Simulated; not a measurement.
# MnSe under changes of volume

One of the cells (24.642 Å³/atom); the others are scaled copies at fixed shape and fractional positions:

```
CELL_PARAMETERS angstrom
0.00000 2.91000 2.91000
2.91000 0.00000 2.91000
2.91000 2.91000 0.00000
ATOMIC_POSITIONS crystal
Se 0.75000 0.75000 0.75000
Mn 0.00000 0.00000 0.00000
```

* Program: an electronic-structure code
* Functional: LDA
* Potentials or basis: all-electron LAPW, scalar-relativistic
* Cutoff: 286 eV (chosen from the basis error)
* Basis error allowed: 0.001 eV/atom
* k mesh: 8 × 8 × 8
* Occupations: fermi-dirac, width 0.05 eV
* Spin: collinear spin, ferromagnetic start
* Starting moments: [0.0, 4.0] μB

| volume (Å³/atom) | energy over the lowest point (meV/atom) | pressure (GPa) | moment (μB per cell) |
| --- | --- | --- | --- |
| 23.164 | 0.00 | -1.2 | 4.58 |
| 23.656 | 4.60 | -1.9 | 4.66 |
| 24.149 | 11.46 | -2.6 | 4.72 |
| 24.642 | 20.08 | -3.2 | 4.79 |
| 25.135 | 30.46 | -3.8 | 4.84 |
| 25.628 | 42.93 | -4.5 | 4.87 |
| 26.121 | ? | ? | ? |

Problem. What does the run at 26.121 Å³/atom give?

Solution. Energy over the lowest point 57.60 meV/atom; pressure -5.1 GPa; moment 4.89 μB per cell.

Worked out: A Birch-Murnaghan fit of order 3 (a polynomial in V^(-2/3)) to the other rows has no minimum within the range. It gives 57.00 meV/atom at 26.121 Å³/atom, against the run's 57.60, and -dE/dV = -4.9 GPa, against -5.1. A parabola through the other rows of the moment, of slope 0.0457 μB per Å³/atom there, extrapolates to 4.90 μB, against the run's 4.89.

Energies are extrapolated to zero smearing.

Caveats: a cell with one magnetic atom can't hold antiferromagnetic order, which such compounds often take.

Timing: 7 timed runs behind this (LDA single point; inputs of 2 atoms) needed 14 to 17 s of wall time each (median 15 s), on 2 threads of Intel Xeon Platinum 8488C (Sapphire Rapids). Launch command: `dft run input.yaml --threads 2 --pin off --max-ram 6144MiB --backend cpu --events-out ev --progress --plain --runs-dir out`. The hosts were shared, so the times are rough. The program was a development build.
